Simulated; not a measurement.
**SnS: relaxation of cell and atoms with rPW86-PBE+rVV10**

Crystal: SnS.

```
CELL_PARAMETERS angstrom
11.20000 0.00000 0.00000
0.00000 3.98700 0.00000
0.00000 0.00000 4.33400
ATOMIC_POSITIONS crystal
Sn 0.88060 0.75000 0.88020
Sn 0.61940 0.25000 0.38020
Sn 0.38060 0.75000 0.61980
Sn 0.11940 0.25000 0.11980
S 0.14920 0.75000 0.52070
S 0.35080 0.25000 0.02070
S 0.64920 0.75000 0.97930
S 0.85080 0.25000 0.47930
```

```json
{"Program": "unnamed code", "Task": "relaxation of cell and atoms", "Functional": "rPW86-PBE", "Dispersion": "rVV10", "Potentials or basis": "built-in PAW", "Cutoff": "420 eV (not typed: the program's choice for these potentials)", "k mesh": "3 × 7 × 6", "Occupations": "fermi-dirac, width 0.05 eV", "Spin": "no spin polarisation"}
```

```
Relaxed volume                         : 25.89 Å³/atom
Relaxed cell                           : a = 11.486 Å, b = 4.063 Å, c = 4.438 Å, α = 90.00°, β = 90.00°, γ = 90.00°
Space group after relaxing (to 0.05 Å) : Pnma (No. 62)
Energy gained by relaxing              : 17.3 meV/atom
Ionic steps                            : 6
Pressure after relaxing                : 0.0 GPa
Largest force after relaxing           : 0.009 eV/Å
Band gap on the k mesh                 : 1.17 eV, indirect (least direct gap 1.28 eV)
```

Forces on the atoms (eV/Å):
```
Sn  -0.003  0.000  0.004
Sn   0.003  0.000  0.004
Sn  -0.003  0.000 -0.004
Sn   0.003  0.000 -0.004
S    0.006  0.000  0.006
S   -0.006  0.000  0.006
S    0.006  0.000 -0.006
S   -0.006  0.000 -0.006
```

Step by step:
```
step  energy change (eV)  largest force (eV/Å)  volume (Å³)
   1              0.0000                0.2572       193.53
   2             -0.0429                0.0710       221.24
   3             -0.1300                0.0653       209.68
   4             -0.1352                0.0469       207.46
   5             -0.1365                0.0088       207.12
   6             -0.1387                0.0088       207.12
```

Final structure:
```
CELL_PARAMETERS angstrom
11.48556 0.00000 0.00000
0.00000 4.06328 0.00000
0.00000 0.00000 4.43801
ATOMIC_POSITIONS crystal
Sn 0.87901 0.75000 0.86741
Sn 0.62099 0.25000 0.36741
Sn 0.37901 0.75000 0.63259
Sn 0.12099 0.25000 0.13259
S 0.14853 0.75000 0.52969
S 0.35147 0.25000 0.02969
S 0.64853 0.75000 0.97031
S 0.85147 0.25000 0.47031
```

Levels at points of the mesh, in eV from the valence-band top:
| k point | band 36 | band 37 | band 38 | band 39 | band 40 | band 41 | band 42 | band 43 | band 44 | band 45 |
| --- | --- | --- | --- | --- | --- | --- | --- | --- | --- | --- |
| (0.00, 0.00, 0.00) | -1.79 | -1.58 | -1.01 | -0.55 | -0.43 | 1.20 | 3.06 | 3.16 | 3.21 | 3.48 |
| (0.00, 0.00, -0.50) | -1.45 | -0.67 | -0.67 | -0.06 | -0.06 | 1.59 | 1.59 | 1.98 | 1.98 | 2.47 |

It took 72 s on 2 threads of Arm Neoverse V1, with other jobs on the host, peak memory 0.71 GiB.

Caveat: odd divisions of the mesh miss points on the zone boundary, where band edges often lie, so the gap on the mesh can be too wide; the plane-wave basis is chosen anew once the cell has moved, so the energies of steps on either side of that aren't comparable; spin-orbit coupling is left out, which moves the levels of the heavy elements; the PAW data sets come from PBE, with cores solved anew for the run's functional, which leaves a small shift of forces and pressure. A k mesh can miss the band edges.
